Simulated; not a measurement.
## AlN under changes of volume

One of the cells (10.417 Å³/atom); the others are scaled copies at fixed shape and fractional positions:

```
Al N
1.0
     0.00000    2.18399    2.18399
     2.18399    0.00000    2.18399
     2.18399    2.18399    0.00000
Al N
1 1
Direct
  0.00000 0.00000 0.00000
  0.25000 0.25000 0.25000
```

Measurements of this composition are mostly on another form, of space group No. 186.

- Program: an electronic-structure code
- Functional: r2SCAN
- Potentials or basis: all-electron LAPW, scalar-relativistic
- Cutoff: 378 eV (chosen from the basis error)
- Basis error allowed: 0.001 eV/atom
- k mesh: 10 × 10 × 10
- Occupations: fermi-dirac, width 0.05 eV
- Spin: no spin polarisation

| volume (Å³/atom) | energy over the lowest point (meV/atom) | pressure (GPa) | gap on the mesh (eV) |
| --- | --- | --- | --- |
| 9.792 | ? | ? | ? |
| 10.001 | 12.55 | 9.6 | 3.97 |
| 10.209 | 3.24 | 4.7 | 3.96 |
| 10.417 | 0.00 | 0.3 | 3.94 |
| 10.626 | 2.26 | -3.7 | 3.93 |
| 10.834 | 9.50 | -7.4 | 3.91 |
| 11.042 | 21.28 | -10.7 | 3.89 |

Question: What does the run at 9.792 Å³/atom give?

Answer: Energy over the lowest point 28.51 meV/atom; pressure 15.0 GPa; gap on the mesh 3.99 eV.

Worked out: A Birch-Murnaghan fit of order 3 (a polynomial in V^(-2/3)) to the other rows has its minimum at 10.43 Å³/atom with B0 = V·E''(V) = 210 GPa and B' = 3.9. It gives 28.62 meV/atom at 9.792 Å³/atom, against the run's 28.51, and -dE/dV = 15.1 GPa, against 15.0. A straight line through the other rows of the gap, of slope -0.807 eV per unit of ln V, extrapolates to 3.99 eV, against the run's 3.99.

Energies are extrapolated to zero smearing.

A mesh can miss the band edges.

Run times: 7 timed runs behind this (r2SCAN single point; inputs of 2 atoms) took 10 to 13 s of wall time each (median 12 s), on one thread of Intel Xeon Platinum 8259CL (Skylake/Cascade Lake). Launch command: `dft run input.yaml --threads 1 --pin off --max-ram 3072MiB --backend cpu --events-out ev --progress --plain --runs-dir out`. The hosts were shared, and the program was a development build.
